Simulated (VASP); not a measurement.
The system is Se.

```xyz
1
Lattice="-1.7034 1.7034 1.7034 1.7034 -1.7034 1.7034 1.7034 1.7034 -1.7034" Properties=species:S:1:pos:R:3 pbc="T T T"
Se    0.0000    0.0000    0.0000
```

This isn't the form of Se at room conditions, which is trigonal, of chains.

Base run:

* Program: VASP 6.6.1
* Functional: PBE
* Potentials or basis: VASP PAW PBE potentials, release 64 (Se)
* Cutoff: 520 eV
* k mesh: 10 × 10 × 10
* Occupations: gaussian, width 0.1 eV
* Spin: no spin polarisation

Its results: band gap on the k mesh none (metal or under the smearing width); pressure 2.0 GPa.

Question: The run is repeated on the same cell with these changes: k mesh from 10 × 10 × 10 to 2 × 2 × 2, shifted; further incar settings from ALGO = Fast; EDIFF = 1e-07; NBANDS = 9 to ALGO = Normal; EDIFF = 1e-06; NBANDS = 9. What comes out?

Answer: Band gap on the k mesh none (metal or under the smearing width); pressure 32.6 GPa.

Caveats: some runs use coarse meshes; the pressure on the cell as given is tens of GPa (some runs).

Of two timed runs behind this (PBE single point), the shorter took 7.7 s of wall time and the longer 11 s, on one MPI rank of Intel Xeon Platinum 8488C (Sapphire Rapids). Launch command: `mpirun -np 1 vasp_std > vasp.out`. The hosts were shared with other jobs.
